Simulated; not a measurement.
Input and command of a calculation (plane waves; scalar-relativistic PAW potentials unless the input names others):

```yaml
crystal:
  lattice:
    - [5.4697623842, 0.0, 0.0]
    - [0.0, -5.4697623842, 0.0]
    - [0.0, 0.0, -5.4697623842]
  atoms:
    - { symbol: Si, position: [0.5, -0.0308605728, 0.0] }
    - { symbol: Si, position: [0.0, 0.5, 0.0] }
    - { symbol: Si, position: [0.0, 0.0, 0.5] }
    - { symbol: Si, position: [0.5, 0.5, 0.5] }
    - { symbol: Si, position: [0.75, 0.75, 0.75] }
    - { symbol: Si, position: [0.25, 0.25, 0.75] }
    - { symbol: Si, position: [0.25, 0.75, 0.25] }
    - { symbol: Si, position: [0.75, 0.25, 0.25] }
basis:
  ecutwfc: 420
kpoints:
  mp_grid: { grid: [6, 6, 6], kspacing: 0.3 }
hamiltonian:
  xc: pbe
scf:
  occupations: { method: gaussian, width: 0.05 }
  max_iter: 50
output:
  forces: true
  eigenvalues: true
  stress: true
```

```bash
dft run input.yaml --threads 1 --pin off --max-ram 2560MiB --backend cpu --events-out ev --progress --plain --runs-dir out
```

**Question.** What is wrong with this input?

**Answer.** The program refuses it, because of a mesh typed together with a spacing (kpoints.mp_grid.kspacing: not typed → 0.3). Without that key it is accepted.

Abridged log:
```
Error: invalid value for `kpoints.mp_grid.kspacing`: mutually exclusive with `grid` — set one or the other
```